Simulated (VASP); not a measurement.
CdAu:

```xyz
2
Lattice="3.3200 0.0000 0.0000 0.0000 3.3200 0.0000 0.0000 0.0000 3.3200" Properties=species:S:1:pos:R:3 pbc="T T T"
Au    0.0000    0.0000    0.0000
Cd    1.6600    1.6600    1.6600
```

Program: VASP 6.6.1. Alike in all runs: task single point; no spin polarisation; cell as given.

**Question.** Order these runs on this cell by their pressure, lowest first.
A. level PBE0+TS-HI; potentials or basis VASP PAW PBE potentials, release 54 (Au, Cd); k mesh 4 × 4 × 4; cutoff (eV) 520; smearing gaussian 0.1 eV; grid for exact exchange (PRECFOCK) Normal; exchange at q = 0 truncated; mesh quality coarse
B. level TPSSh; potentials or basis VASP PAW PBE potentials, release 64 (Au, Cd); k mesh 4 × 4 × 4; cutoff (eV) 520; smearing fermi-dirac 0.1 eV; grid for exact exchange (PRECFOCK) Fast; exchange at q = 0 default; mesh quality coarse
C. level PBE; potentials or basis VASP PAW PBE potentials, release 64 (Au_GW, Cd_GW); k mesh 8 × 8 × 8; cutoff (eV) 550; smearing gaussian 0.02 eV; mesh quality not flagged

**Answer.** A (-1.3 GPa), B (2.5 GPa), C (6.4 GPa).

Caveats: some runs use coarse meshes; the PAW data sets were made with another functional, which shifts forces and pressure a little (some runs); pairwise dispersion overbinds metals, which lowers pressure and volume (some runs).

Time and hardware: 3 timed runs behind this (inputs of 2 atoms) needed 21 s to 12 min of wall time each, on one MPI rank of Intel Xeon Platinum 8488C (Sapphire Rapids). Of these: PBE single point, 21 s; TPSSh single point, 4.4 min. This isn't a like-for-like benchmark. The hosts were shared with other jobs.
